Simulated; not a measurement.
## HfTe2 under changes of volume

One of the cells (32.358 Å³/atom); the others are scaled copies at fixed shape and fractional positions:

```xyz
3
Lattice="3.9924 0.0000 0.0000 -1.9962 3.4575 0.0000 0.0000 0.0000 7.0324" Properties=species:S:1:pos:R:3 pbc="T T T"
Hf    0.0000    0.0000    0.0000
Te    1.9962    1.1525    5.2933
Te    0.0000    2.3050    1.7391
```

The cell is a database's computed one.

| Quantity | Value |
| --- | --- |
| Program | unnamed code |
| Functional | PBEsol |
| Potentials or basis | built-in PAW |
| Cutoff | 420 eV (not typed: the program's choice for these potentials) |
| k mesh | 8 × 8 × 4 |
| Occupations | fermi-dirac, width 0.05 eV |
| Spin | spin-orbit coupling, no magnetisation |

```csv
volume (Å³/atom),energy over the lowest point (meV/atom),pressure (GPa),largest force (eV/Å)
30.416,3.99,1.7,0.670
31.063,0.00,0.3,0.425
31.711,1.29,-0.9,0.198
32.358,?,?,?
33.005,17.66,-3.1,0.211
33.652,31.88,-4.0,0.394
34.299,49.63,-4.8,0.564
```

**Question.** What does the run at 32.358 Å³/atom give?

**Answer.** Energy over the lowest point 7.33 meV/atom; pressure -2.1 GPa; largest force 0.014 eV/Å.

Worked out: A Birch-Murnaghan fit of order 3 (a polynomial in V^(-2/3)) to the other rows has its minimum at 31.22 Å³/atom with B0 = V·E''(V) = 61 GPa and B' = 3.9 at fixed shape and positions, which overstates the stiffness. It gives 7.32 meV/atom at 32.358 Å³/atom, against the run's 7.33, and -dE/dV = -2.0 GPa, against -2.1.

Energies are extrapolated to zero smearing.

Caveats: this functional lacks dispersion, which binds the layers, so the pressure and a relaxed spacing across them are unreliable; the PAW data sets come from PBE, with cores solved anew for the run's functional, which leaves a small shift of forces and pressure.

Timing: 7 timed runs behind this (PBEsol single point with spin-orbit coupling; inputs of 3 atoms) needed 24 to 37 s of wall time each (median 26 s), on 2 threads of Arm Neoverse V2. Launch command: `dft run input.yaml --threads 2 --pin off --max-ram 5120MiB --backend cpu --events-out ev --progress --plain --runs-dir out`. The hosts were shared, and the program was a development build.
